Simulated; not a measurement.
The system is YSb.

```
CELL_PARAMETERS angstrom
0.00000 3.09500 3.09500
3.09500 0.00000 3.09500
3.09500 3.09500 0.00000
ATOMIC_POSITIONS crystal
Sb 0.00000 0.00000 0.00000
Y 0.50000 0.50000 0.50000
```

Base run:

```yaml
Program: an electronic-structure code
Functional: LDA
Potentials_or_basis: built-in PAW
Cutoff: "420 eV (not typed: the program's choice for these potentials)"
k_mesh: 8 × 8 × 8
Occupations: gaussian, width 0.1 eV
Spin: no spin polarisation
```

Its results: band gap on the k mesh none (metal or under the smearing width); pressure -3.9 GPa.

**Question.** The run is repeated on the same cell with these changes: functional from LDA to PBE. What comes out?

**Answer.** Band gap on the k mesh none (metal or under the smearing width); pressure 0.4 GPa.

PBE binds less tightly than LDA, so the same cell stands under more pressure.

Caveats: the PAW data sets come from PBE, with cores solved anew for the run's functional, which leaves a small shift of forces and pressure (some runs).

Wall time of the runs with 2 atoms in the input: LDA single point, 0.86 s; PBE single point, 0.91 s. They ran on 2 threads of Intel Xeon 6975P-C (Granite Rapids). The times give a sense of scale, and aren't a controlled comparison. The hosts were shared, and the program was a development build.
